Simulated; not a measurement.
## FeCo$_{3}$: how the energy converges with the cutoff

FeCo$_{3}$, P1, a = 3.572 Å, b = 3.569 Å, c = 3.508 Å, α, β, γ = 90.8°, 90.6°, 90.9°. The program: PBE, PAW, cutoff varied, Γ-centred 8×8×8 mesh on 4 atoms, Gaussian smearing 0.10 eV; collinear spin, largest moment 2.4 μB. Single points at one geometry with displaced atoms, the cutoff alone changed; ΔE is the energy at zero smearing over the run at 600 eV. The runs up to 350 eV lie under the cutoff recommended for these PAW datasets.

```
cutoff (eV)  ΔE (meV/atom)
        200       20248.50
        250        3871.63
        300         541.64
        350          49.07
        420              ?
```

Problem. Assume ΔE falls exponentially with the cutoff, fit y = ln ΔE against x, the cutoff in eV, to the other rows, and predict the missing value.

Solution. y = 9.916, 8.261, 6.295, 3.893. Means x = 275.0, y = 7.0913; Σ(Δx)² = 12500, ΣΔxΔy = -500.9; the slope is their ratio. y = 18.11 − 0.04007 x, a factor of ten per 57 eV. At 420 eV this gives ΔE = 3.60 meV/atom. The run gave 3.85, a ratio of 0.94. Between neighbouring rows the decay runs from a factor of ten per 48 eV to one per 70 eV, so one exponential is only a rough guide.

Cost: 6 runs of about 15 core-minutes in all, on Arm Neoverse V2 (shared hosts).